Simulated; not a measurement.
**BW: the effect of target pressure**

The system is BW.

```
W B
1.0
     1.58091   -4.24112    0.00000
     1.58091    4.24112    0.00000
     0.00000    0.00000    3.09513
W B
2 2
Direct
  0.14461 0.85539 0.25000
  0.85539 0.14461 0.75000
  0.43898 0.56102 0.25000
  0.56102 0.43898 0.75000
```

The cell comes from a database or a generator and needn't be the stable form of this composition.

Alike in all runs:

```yaml
Program: an electronic-structure code
Task: relaxation of cell and atoms
Functional: r2SCAN
Potentials_or_basis: built-in PAW
Cutoff: "500 eV (not typed: the program's choice for these potentials)"
k_mesh: 9 × 9 × 9
Occupations: fermi-dirac, width 0.05 eV
Spin: no spin polarisation
```

Each run relaxes the cell or the atoms first.

Task: One run gave: relaxed volume 9.84 Å³/atom. Which target pressure did it use?
A. 30 GPa
B. 5 GPa
C. 0 GPa
D. 20 GPa
E. 2 GPa

Result: D.

```tsv
target pressure	relaxed volume (Å³/atom)
0 GPa	10.34
2 GPa	10.29
5 GPa	10.21
10 GPa	10.08
20 GPa	9.84
30 GPa	9.63
```

Caveats: the plane-wave basis is chosen anew once the cell has moved, so the energies of steps on either side of that aren't comparable; the PAW data sets come from PBE, with cores solved anew for the run's functional, which leaves a small shift of forces and pressure.

Run times: 6 timed runs behind this (r2SCAN cell relaxation; inputs of 4 atoms) took 40 to 72 s of wall time each (median 54 s), on 2 threads of Arm Neoverse V1. Launch command: `dft run input.yaml --threads 2 --pin off --max-ram 5632MiB --backend cpu --events-out ev --progress --plain --runs-dir out`. The hosts were shared, and the program was a development build.
